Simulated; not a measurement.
## ZnO (zincite): the effect of functional

ZnO (zincite):

```
Zn O
1.0
     3.24931    0.00000    0.00000
    -1.62465    2.81398    0.00000
     0.00000    0.00000    5.20571
Zn O
2 2
Direct
  0.66667 0.33333 0.00000
  0.33333 0.66667 0.50000
  0.33333 0.66667 0.87901
  0.66667 0.33333 0.37901
```

Alike in all runs:

| Item | Value |
| --- | --- |
| Program | unnamed code |
| Task | band structure |
| Potentials or basis | all-electron LAPW, scalar-relativistic |
| Cutoff | 397 eV (chosen from the basis error) |
| Basis error allowed | 0.002 eV/atom |
| k mesh | 9 × 9 × 5 |
| Occupations | fermi-dirac, width 0.05 eV |
| Spin | no spin polarisation |

| functional | gap on the mesh (eV) | pressure (GPa) | largest force (eV/Å) |
| --- | --- | --- | --- |
| PBEsol | 0.72 | -1.5 | 0.06 |
| LDA | ? | ? | ? |
| r2SCAN | 1.26 | -1.1 | 0.07 |

Q: What does the run with functional LDA give?

A: gap on the mesh 0.75 eV; pressure -7.1 GPa; largest force 0.05 eV/Å.

Wall times with 4 atoms in the input: LDA band structure, 29 s; PBEsol band structure, 31 s; r2SCAN band structure, 34 s. They ran on 2 threads of Arm Neoverse V2. This isn't a like-for-like benchmark. The hosts were shared, so the times are rough. The program was a development build.
